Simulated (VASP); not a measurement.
Write the native input for VASP 6.6.1 that does the following.

```
Task                   : single point
Functional             : r2SCAN
Potentials or basis    : VASP PAW PBE potentials, release 64 (Ga_d, Se)
Cutoff                 : 520 eV
k mesh                 : 6 × 6 × 6
Occupations            : gaussian, width 0.02 eV
Spin                   : no spin polarisation
Dipole correction      : no
Further INCAR settings : ALGO = Normal; EDIFF = 1e-07; NBANDS = 27
```

GaSe:

```
Ga Se
1.0
     1.88709    1.08951    8.70470
    -1.88709    1.08951    8.70470
     0.00000   -2.17902    8.70470
Ga Se
2 2
Direct
  0.95319 0.95319 0.95319
  0.04646 0.04646 0.04646
  0.24233 0.24233 0.24233
  0.42403 0.42403 0.42403
```

Measurements of this composition are mostly on another form, of space group No. 187.

These files were run (other wordings do the same):

POSCAR

```
GaSe
1.0
    1.8870902652      1.0895120726      8.7046986292
   -1.8870902652      1.0895120726      8.7046986292
    0.0000000000     -2.1790241452      8.7046986292
Ga Se
2 2
Direct
    0.9531865600      0.9531865600      0.9531865600
    0.0464604800      0.0464604800      0.0464604800
    0.2423276300      0.2423276300      0.2423276300
    0.4240253300      0.4240253300      0.4240253300
```

INCAR.step1

```
SYSTEM = GaSe
PREC     = Accurate       ! precision mode
ENCUT    = 520            ! plane-wave cutoff, eV
ISMEAR   = 0              ! smearing method
SIGMA    = 0.02           ! smearing width, eV
LREAL    = .FALSE.        ! projectors in reciprocal space
LASPH    = .TRUE.         ! aspherical terms in the spheres
NELM     = 100            ! most SCF steps
NBANDS   = 27             ! bands
GGA      = PE             ! functional
ALGO     = Normal         ! electronic algorithm
EDIFF    = 1E-4           ! SCF threshold, eV
LWAVE    = .TRUE.         ! write WAVECAR
LCHARG   = .FALSE.        ! write CHGCAR
```

INCAR.step2

```
SYSTEM = GaSe
PREC     = Accurate       ! precision mode
ENCUT    = 520            ! plane-wave cutoff, eV
EDIFF    = 1E-7           ! SCF threshold, eV
ISMEAR   = 0              ! smearing method
SIGMA    = 0.02           ! smearing width, eV
LREAL    = .FALSE.        ! projectors in reciprocal space
LASPH    = .TRUE.         ! aspherical terms in the spheres
NELM     = 100            ! most SCF steps
ALGO     = Normal         ! electronic algorithm
ISIF     = 2              ! what is computed and relaxed
LWAVE    = .FALSE.        ! write WAVECAR
LCHARG   = .FALSE.        ! write CHGCAR
METAGGA  = R2SCAN         ! meta-GGA
LMIXTAU  = .TRUE.       
NBANDS   = 27             ! bands
ISTART   = 1
```

KPOINTS

```
Automatic mesh
0
G
  6 6 6
  0 0 0
```

Potentials or basis: VASP PAW PBE potentials, release 64 (Ga_d, Se).

The run is started by

```bash
$ cat potpaw_PBE.64/Ga_d/POTCAR potpaw_PBE.64/Se/POTCAR > POTCAR
$ cp INCAR.step1 INCAR
$ mpirun -np 1 vasp_std > vasp.out
$ cp INCAR.step2 INCAR
$ mpirun -np 1 vasp_std > vasp.out
```

It gave:

```yaml
Pressure: -0.1 GPa
Largest_force: 0.033 eV/Å
Band_gap_on_the_k_mesh: 1.80 eV, direct
```

Caveat: the PAW data sets were made with another functional, which shifts forces and pressure a little.

Run time: 15 min on 1 thread of Intel(R) Xeon(R) 6975P-C (Granite Rapids), on a shared host, peak memory 0.79 GiB.
